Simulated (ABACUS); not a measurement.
Runs of ABACUS 3.10.1 on SiC (Moissanite 3C). It takes space group F-43m (No. 216, cubic). The conventional cell has a = 4.358 Å, b = 4.358 Å, c = 4.358 Å, α = 90.00°, β = 90.00°, γ = 90.00°. Around Si (site symmetry -43m) lie 4 C at 1.89 Å. Around C (site symmetry -43m) lie 4 Si at 1.89 Å. 

```csv
level,share of exact exchange,threshold of the auxiliary basis,range of the exchange potential (exx_ccp_rmesh_times),gap on the mesh (eV)
PBE0-type (share 0.4),0.4,0.001,2.5,(a)
PBE0-type (share 0.25),0.25,0.001,2.5,2.98
PBE,-,-,-,1.34
PBE0-type (share 0.1),0.1,0.001,2.5,1.99
```

Alike in all rows: task single point; potentials or basis SG15 ONCV 1.2 PBE, DZP LCAO (the cutoffs set its grid); no spin polarisation; cell as given; k mesh 4 × 4 × 4; cutoff (eV) 1361; smearing fermi-dirac 0.05 eV; the mesh is coarse, so values aren't converged.

**Question.** Estimate the missing entries.

**Answer.** (a) 3.99.

Caveats: all runs use coarse meshes; the atomic orbitals were generated for these runs and aren't a published set; the basis of atomic orbitals isn't converged, which shifts pressures, moduli and gaps; gaps of hybrids in this basis differ from plane-wave ones by up to 0.1 eV (some runs).

A k mesh can miss the band edges.

Wall times with 2 atoms in the input: PBE single point, 1.2 s on 8 MPI ranks; PBE0-type single point (3 runs), 33 to 45 s each on 8 threads. They ran on AMD EPYC 9R45 (Zen 5). Launch command of the longest: `OMP_NUM_THREADS=8 abacus > log`. The times give a sense of scale, and aren't a controlled comparison. The hosts were shared with other jobs, which can slow a run.
